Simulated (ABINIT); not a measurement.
Runs of ABINIT 10.8.3 (patched build) on Rb. The structure is cubic, space group Im-3m (No. 229). The conventional cell has a = 5.605 Å, b = 5.605 Å, c = 5.605 Å, α = 90.00°, β = 90.00°, γ = 90.00°. 

| task | potentials or basis | cell | k mesh | cutoff (eV) | smearing | cutoff smearing ecutsm (Ha) | stop of the response cycle (tolvrs) | acoustic sum rule (asr) | ions in elastic constants | cell freedom (optcell) | gap on the mesh (eV) | pressure (GPa) | relaxed volume (Å³/atom) |
| --- | --- | --- | --- | --- | --- | --- | --- | --- | --- | --- | --- | --- | --- |
| elastic constants | PseudoDojo NC SR PBEsol v0.4.1 standard | cell relaxed at zero pressure by an earlier run | 12 × 12 × 12 | 626 | fermi-dirac 0.2 eV | 0.5 | 1e-08 | 1 | relaxed | - | none | 0.0 | - |
| single point | PseudoDojo NC SR PBEsol v0.4.1 standard | cell relaxed | 5 × 5 × 5 | 626 | fermi-dirac 0.05 eV | - | - | - | - | - | none | 0.0 | - |
| relaxation of cell and atoms | PseudoDojo NC SR PBEsol v0.4.1 standard | relaxed | 5 × 5 × 5 | 626 | fermi-dirac 0.05 eV | 0.5 | - | - | - | 2 | none | 0.0 | 85.77 |
| relaxation of cell and atoms | JTH PAW PBE v2.0 | relaxed | 5 × 5 × 5 | 435 | fermi-dirac 0.05 eV | 0.5 | - | - | - | 2 | none | 0.0 | (a) |
| positron lifetime | JTH PAW PBE v2.0 | cell relaxed at zero pressure by an earlier run | 5 × 5 × 5 | 435 | cold (ABINIT) 0.1 eV | 0.5 | - | - | - | - | none | 0.0 | - |

Alike in all rows: level PBEsol; no spin polarisation.

Problem. Fill in the values left out.

Solution. (a) 86.10.

Caveats: the PAW data sets were made with another functional, which shifts forces and pressure a little (some runs); the mesh is coarse for a metal's response (some runs); the PAW basis is incomplete for the positron (some runs).

A k mesh can miss the band edges, and the runs leave out spin-orbit coupling on Rb.

A gap of «none» marks a metal or a gap under the smearing width.

Runs at the PBE level aren't shown here.

Cost: 5 timed runs behind this took 3 s to 5.9 min of wall time each (median 9.8 s), on 1 to 4 threads or MPI ranks of Arm Neoverse V2 or Intel Xeon Platinum 8259CL (Skylake/Cascade Lake). For example: PBEsol single point, 3 s on 4 MPI ranks; PBEsol cell relaxation (2 runs), 9.8 to 41 s each on 1 to 4 threads or MPI ranks; PBEsol elastic-constant run, 5.9 min on 4 MPI ranks. This isn't a like-for-like benchmark. The hosts were shared with other jobs, which can slow a run.
